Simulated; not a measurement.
Space group P4/mmm (No. 123). a = 2.861 Å, b = 2.861 Å, c = 3.870 Å, α = 90.00°, β = 90.00°, γ = 90.00°
```tsv
atom	site	symmetry	x	y	z
Nb	1d	4/mmm	0.5000	0.5000	0.5000
Ir	1a	4/mmm	0.0000	0.0000	0.0000
```

Equation of state of this NbIr structure (not necessarily the ground state), with shape and atoms relaxed at each volume where symmetry leaves them free. It has no gap at any of these volumes. Method: DFT r2SCAN, scalar-relativistic, plane waves, PAW.

Plane waves to 500 eV, a k mesh through Γ of 14×14×12 on the computed 2-atom cell and Gaussian smearing (0.10 eV); no spin polarisation.

```csv
V (Å³/atom),E − E(largest V) (meV/atom),P (GPa)
14.890,10.45,19.40
15.365,-31.07,8.92
15.840,-43.87,0.00
16.315,-32.29,-7.57
16.791,0.00,-14.01
```

Fit a third-order Birch–Murnaghan equation to E(V).

V0 = 15.84 Å³/atom, B0 = 273 GPa, B0' = 4.4.

Spin-orbit coupling is left out, which matters for the bands of heavy elements.

Wall-clock times with 2 atoms in the input, where recorded: r2SCAN fixed-volume relaxation (4 runs), 73 to 77 s each; r2SCAN cell relaxation, 1.8 min. They ran on one thread of Arm Neoverse V1. Each time covers all that its run computed. The hosts were shared with other jobs. The program was a development build.
